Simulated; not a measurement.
The cell is COD entry 1537918, as deposited and not checked against the literature; nothing was relaxed.

NaYbS$_{2}$: DFT, PBE, all-electron PAW with datasets made for the crystal, scalar-relativistic.

```yaml
crystal:
  lattice:
    - [1.9550001453, 1.1287198602, 6.66667]
    - [-1.9550001453, 1.1287198602, 6.66667]
    - [0.0, -2.2574397203, 6.66667]
  atoms:
    - { symbol: Na, position: [0.5, 0.5, 0.5] }
    - { symbol: Yb, position: [0.0, 0.0, 0.0] }
    - { symbol: S, position: [0.26, 0.26, 0.26] }
    - { symbol: S, position: [0.74, 0.74, 0.74] }
kpoints:
  mp_grid: { grid: [12, 12, 12] }
  band_path:
    path:
      - [0.0, 0.0, 0.0]
      - [0.5, 0.5, 0.5]
      - [0.8142232246, 0.1857767754, 0.5]
      - [0.5, -0.1857767754, 0.1857767754]
      - [0.5, 0.0, 0.0]
      - [0.0, 0.0, 0.0]
      - [0.3428883877, -0.3428883877, 0.0]
      - [0.6571116123, 0.0, 0.3428883877]
      - [0.5, 0.0, 0.5]
    npoints: 8
scf:
  occupations: { method: fermi_dirac, width: 0.05 }
hamiltonian:
  xc: pbe
  pseudopotentials: { kind: all_electron, datasets: crystal }
output:
  forces: true
  stress: true
  eigenvalues: true
  efg: { contact_densities: true }
```

Output:

```
basis.fft_grid_basis auto: the FFT boxes are laid along the combinations [[1, 0, -1], [0, 1, -1], [0, 0, 1]] of the cell's own vectors, 3.910, 3.910 and 7.039 Å long. The dense box has 24×24×40 points. Along the cell's own vectors, as sized, it would have 40×40×40, 2.78 times as many. Of the 12 symmetry operations that the crystal satisfies within crystal.symmetry.tolerance (time reversal apart; of a slab, those that keep its plane) the dense box along the cell's own vectors carries 12, and the one as laid loses 8 of those. basis.fft_grid_basis: typed keeps the cell's own vectors: state it where this run's energies or levels are differenced outside the engine with another run's, or held beside a run that keeps those vectors.
hamiltonian.pseudopotentials.datasets: crystal makes datasets for this crystal and solves the spheres of its atoms anew in each pass: cutoff 280.0 eV, the density's 1120.0 eV; for an error of 0.50 meV an atom under PBE, 2.0 meV for the cell; an energy difference from a run of another recipe may be off by several times the error for the cell, under r2SCAN by more, where some 0.1 meV an atom stays at smaller errors; Na in spheres of 1.376 Å, 9 of its electrons in bands; S in spheres of 1.312 Å, 6 of its electrons in bands; Yb in spheres of 1.376 Å, 24 of its electrons in bands
Yb: output.efg is read without spin–orbit coupling, which moves field gradients at and beside such atoms by some per cent and up to a factor of two; PAW files take it under magnetization.noncollinear and magnetization.spin_orbit
Engine: dft
Pseudopotentials: kind: all_electron
Pseudopotential: Na, paw, valence charge 9, recommended cutoff 280 eV (normal), Koelling and Harmon's equation, gaussian nucleus
Pseudopotential: Yb, paw, valence charge 24, recommended cutoff 280 eV (normal), Koelling and Harmon's equation, gaussian nucleus
Pseudopotential: S, paw, valence charge 6, recommended cutoff 280 eV (normal), Koelling and Harmon's equation, gaussian nucleus
Functional definition: PBE
  parameter kappa = 0.804
  parameter beta = 0.06672455060314922
  exchange = pbe_x(kappa = kappa, mu = beta*pi^2/3)
  correlation = pbe_c(beta = beta)
Crystal: 4 atoms, lattice volume = 88.266 Å³
Basis set: ecut = 280 eV, 967 PW (Γ), FFT grids on a1−a3, a2−a3, a3, exchange–correlation on 48×48×80 points (8 copies of the dense FFT grid, shifted against one another)
Bands: 27, of which v1, the nominal top of the filled ones, is band 23 counted from 1 (22 counted from 0)
Symmetry: 12 space group operations
Space group: R-3m (ITA 166), of the structure as read, at distance tolerance 4.5e-5 Å
k-points: 189 of 1728
Non-local potential: Na, projectors of the file, l = 0: 2, l = 1: 2
Non-local potential: Yb, projectors of the file, l = 0: 2, l = 1: 2, l = 2: 1, l = 3: 2
Non-local potential: S, projectors of the file, l = 0: 1, l = 1: 1, l = 2: 2
PAW form: soft (Blöchl's): semilocal exchange-correlation on the pseudo side does not see the compensation charge
PAW one-centre angular grid: Na, 110 points (default); XC on its mesh's 2019 points in the sphere
PAW one-centre angular grid: Yb, 590 points (default); XC on its mesh's 1827 points in the sphere
PAW one-centre angular grid: S, 110 points (default); XC on its mesh's 1973 points in the sphere
Initial density: superposition of atomic densities (neutral atoms: chi_scale 0, normalization atom)
Initial wavefunctions: pseudopotential atomic-orbital guess
Functional: x = pbe(κ = 0.804, μ = 0.2195149727645171), c = pbe(β = 0.06672455060314922)
iter 1 solved again at ethr=1.00e-1 eV; its pass at ethr=1.00e-1 eV (dr2=4.81e1 eV) is discarded
SCF iter   1: F=—  HF=-408699.935932 eV  |F-HF|=—  |Δ(HF+E_count)|=         —  Δρ=1.92e-1  dr2=4.54e1  ethr=1.00e-1  ⟨swp⟩=2.0  Hψ=24575  notcnv=0
preconditioner: auto → Kerker (q_TF=auto, 2.439 Å⁻¹)  [metal: Δε(μ)=0.004 eV  Ē_g=6.312 eV  σ=0.050 eV  W_gap=0.02  n_scr=28 (ndim 8)  ℏωp=21.3 eV  f_vac=0.000  D(μ)=21.89/eV (n_scr^D=452)]
SCF iter   2: F=—  HF=-408721.179115 eV  |F-HF|=—  |Δ(HF+E_count)|=    2.12e1  Δρ=1.26e-1  dr2=1.53e1  ethr=1.00e-1  ⟨swp⟩=4.0  Hψ=12664  notcnv=0  defer=28  recentre
SCF iter   3: F=—  HF=-408698.898433 eV  |F-HF|=—  |Δ(HF+E_count)|=    2.23e1  Δρ=7.08e-2  dr2=5.32e0  ethr=3.39e-2  ⟨swp⟩=3.8  Hψ=13122  notcnv=0  defer=15
SCF iter   4: F=—  HF=-408695.032464 eV  |F-HF|=—  |Δ(HF+E_count)|=    3.87e0  Δρ=2.32e-2  dr2=9.81e-1  ethr=1.18e-2  ⟨swp⟩=3.1  Hψ=11596  notcnv=0  defer=14
SCF iter   5: F=—  HF=-408694.902554 eV  |F-HF|=—  |Δ(HF+E_count)|=   1.30e-1  Δρ=2.24e-2  dr2=7.87e-1  ethr=2.18e-3  ⟨swp⟩=3.1  Hψ=10621  notcnv=1  defer=30
SCF iter   6: F=—  HF=-408694.890738 eV  |F-HF|=—  |Δ(HF+E_count)|=   1.18e-2  Δρ=2.36e-2  dr2=8.26e-1  ethr=1.75e-3  ⟨swp⟩=3.6  Hψ=11481  notcnv=0  defer=30
SCF iter   7: F=—  HF=-408694.914030 eV  |F-HF|=—  |Δ(HF+E_count)|=   2.33e-2  Δρ=2.34e-2  dr2=7.50e-1  ethr=1.75e-3  ⟨swp⟩=2.1  Hψ=10222  notcnv=0  defer=8
SCF iter   8: F=—  HF=-408694.850425 eV  |F-HF|=—  |Δ(HF+E_count)|=   6.36e-2  Δρ=7.55e-3  dr2=7.87e-2  ethr=1.67e-3  ⟨swp⟩=2.6  Hψ=10333  notcnv=0  defer=31
SCF iter   9: F=—  HF=-408694.836020 eV  |F-HF|=—  |Δ(HF+E_count)|=   1.44e-2  Δρ=4.47e-3  dr2=3.15e-2  ethr=1.75e-4  ⟨swp⟩=3.2  Hψ=11963  notcnv=0  defer=82
SCF iter  10: F=—  HF=-408694.835409 eV  |F-HF|=—  |Δ(HF+E_count)|=   6.12e-4  Δρ=4.19e-3  dr2=2.09e-2  ethr=7.00e-5  ⟨swp⟩=3.5  Hψ=11464  notcnv=0  defer=47
SCF iter  11: F=—  HF=-408694.833142 eV  |F-HF|=—  |Δ(HF+E_count)|=   2.27e-3  Δρ=1.98e-3  dr2=4.79e-3  ethr=4.63e-5  ⟨swp⟩=2.1  Hψ=9538  notcnv=0  defer=9
iter 12 solved again at ethr=9.41e-8 eV; its pass at ethr=1.06e-5 eV (dr2=4.23e-5 eV) is discarded
SCF iter  12: F=—  HF=-408694.835739 eV  |F-HF|=—  |Δ(HF+E_count)|=   2.60e-3  Δρ=2.47e-4  dr2=4.71e-5  ethr=9.41e-8  ⟨swp⟩=3.9  Hψ=23410  notcnv=0  defer=8
SCF iter  13: F=—  HF=-408694.835798 eV  |F-HF|=—  |Δ(HF+E_count)|=   5.92e-5  Δρ=2.83e-4  dr2=1.43e-4  ethr=9.41e-8  ⟨swp⟩=3.4  Hψ=12873  notcnv=0  defer=5
SCF iter  14: F=—  HF=-408694.836091 eV  |F-HF|=—  |Δ(HF+E_count)|=   2.93e-4  Δρ=6.67e-4  dr2=3.26e-4  ethr=9.41e-8  ⟨swp⟩=3.9  Hψ=12253  notcnv=0  defer=4  recentre
SCF iter  15: F=—  HF=-408694.835753 eV  |F-HF|=—  |Δ(HF+E_count)|=   3.38e-4  Δρ=3.29e-4  dr2=1.81e-4  ethr=9.41e-8  ⟨swp⟩=3.8  Hψ=12581  notcnv=0  defer=4
SCF iter  16: F=—  HF=-408694.835731 eV  |F-HF|=—  |Δ(HF+E_count)|=   2.25e-5  Δρ=1.33e-4  dr2=3.46e-5  ethr=9.41e-8  ⟨swp⟩=2.0  Hψ=10827  notcnv=0  defer=2
SCF iter  17: F=—  HF=-408694.835822 eV  |F-HF|=—  |Δ(HF+E_count)|=   9.16e-5  Δρ=5.32e-5  dr2=5.69e-6  ethr=7.68e-8  ⟨swp⟩=2.0  Hψ=9453  notcnv=0  defer=1
SCF iter  18: F=—  HF=-408694.835822 eV  |F-HF|=—  |Δ(HF+E_count)|=   4.20e-7  Δρ=1.69e-5  dr2=6.06e-7  ethr=1.26e-8  ⟨swp⟩=2.0  Hψ=9455  notcnv=0  defer=2
SCF iter  19: F=-408694.835822 eV  HF=-408694.835822 eV  |F-HF|=5.40e-8  |Δ(HF+E_count)|=   1.20e-8  Δρ=7.36e-6  dr2=7.80e-8  ethr=1.35e-9  ⟨swp⟩=3.0  Hψ=10263  notcnv=0  defer=2
SCF 1 converged in 19 iterations: F = -408694.835823 eV  dr2 = 7.80e-8
  Residual-converged pass: ⟨swp⟩=4.0  Hψ=15468  notcnv=0  reapply=1  max |occ|·‖R‖ = 6.7e-6 eV (tolerance 6.7e-6 eV)  dr2=7.35e-8  dr2_onsite=5.70e-8  max |Δocc| = 1.2e-9
  greatest PAW one-centre occupation: 1.000 electrons in one spin orbital (limit 2), on the Yb atom at site 1 (counted from 0), in its partial waves of l = 3
NSCF: frozen V_eff on 65 k-points
SCF converged after 19 iterations
Free energy (F): -408694.835823 eV
Harris-Foulkes:  -408694.835823 eV  (|F-HF|=5.40e-8)
Internal energy: -408694.781628 eV  (E = F + TS)
E sigma→0 (E₀):  -408694.808725 eV
Entropy (-TS):   -0.054196 eV (-13.549 meV/atom)
Past the cutoff: the bands carry plane waves up to 1.75 times it, of which those up to 1.5 times it add -0.000732 eV an atom, each by itself; the spheres take 0.000087 eV an atom off the energy for waves past 1.75 times it
By the cutoff:   a pressure is off by up to 0.005 GPa (1.2 times the spheres' own share and the shells' term, over an atom's volume, and 0.004 GPa: a bound that held against runs at twice the plane waves)
Past the cutoffs: a stress includes 0.0013 GPa for waves and charges beyond them, in addition to the slope of what the spheres take
In the spheres:  the bands' charges fall short by 6.0e-7 e at most (sound up to 1e-3)
Fermi energy:    7.642005 eV
--- Per-component energies (eV) ---
  The terms above E_closure are by the made datasets' own strengths, without shells solved beside the bands.
--- Forces (eV/Å), atoms counted from 1 ---
  atom   1  Na     0.00000000    -0.00000000     0.00000000
  atom   2  Yb    -0.00000000     0.00000000     0.00000000
  atom   3  S      0.00000000    -0.00000000    -0.36080786
  atom   4  S     -0.00000000     0.00000000     0.36080786
  max |Σ_I F_I| component: 5.55e-17 eV/Å
--- Stress (GPa, compression-positive) ---
        1.978449       0.000000      -0.000000
        0.000000       1.978449      -0.000000
       -0.000000      -0.000000       1.412184
  P = ⅓ Tr σ = 1.7897 GPa (17.897 kbar)
--- PAW observables at the nuclei: V_zz in 10²¹ V/m², potentials from the cell's mean, atoms counted from 1 ---
  atom   1  Na V_zz =    -0.284037   η = 0.0000   by run symmetry: allowed
            electrostatic potential = -979.789050 V   contact ρ = 5907.244686 e/Å³
  atom   2  Yb V_zz =    +3.267629   η = 0.0000   by run symmetry: allowed
            electrostatic potential = -13554.613908 V   contact ρ = 6426359.712262 e/Å³
  atom   3  S  V_zz =    +0.084669   η = 0.0000   by run symmetry: allowed
            electrostatic potential = -1633.993373 V   contact ρ = 19783.755498 e/Å³
  atom   4  S  V_zz =    +0.084669   η = 0.0000   by run symmetry: allowed
            electrostatic potential = -1633.993373 V   contact ρ = 19783.755498 e/Å³
--- Band table (eV; the first three rows and the last of 189) ---
  k-point 0: bands = ["-43.2295", "-43.0496", "-15.4575", "-15.3260", "-15.3260", "-14.9666", "-14.9666", "-14.9628", "-4.2988", "-3.2569", "4.0517", "6.0162", "6.0162", "6.5730", "6.7137", "6.7137", "7.2789", "7.2789", "7.2840", "7.3237", "7.9291", "8.0554", "8.0554", "11.5282"]
  k-point 1: bands = ["-43.2291", "-43.0495", "-15.4539", "-15.3406", "-15.3290", "-14.9680", "-14.9669", "-14.9627", "-4.2406", "-3.2658", "4.1341", "5.8639", "6.0272", "6.5947", "6.6392", "6.7014", "7.2781", "7.2796", "7.2879", "7.3262", "7.8286", "7.9252", "7.9801", "11.7779"]
  k-point 2: bands = ["-43.2281", "-43.0494", "-15.4442", "-15.3799", "-15.3371", "-14.9717", "-14.9678", "-14.9623", "-4.0795", "-3.2881", "4.3608", "5.5969", "6.0540", "6.1773", "6.6633", "6.7012", "7.2721", "7.2799", "7.2987", "7.3315", "7.5001", "7.8131", "7.8567", "11.6869"]
  k-point 188: bands = ["-43.2295", "-43.0496", "-15.4552", "-15.3260", "-15.3260", "-14.9666", "-14.9666", "-14.9658", "-4.1748", "-3.4283", "4.8549", "5.6952", "6.0636", "6.0636", "6.6839", "6.6839", "7.2788", "7.2788", "7.2840", "7.3160", "7.4756", "7.9935", "7.9935", "11.8944"]
```

Semilocal functionals without a Hubbard term describe localised f shells poorly; where the shell is localised, the real material differs.

The run behind this (4 atoms in its input) took 66 s of wall time on one thread (processor not recorded). The program was a development build.
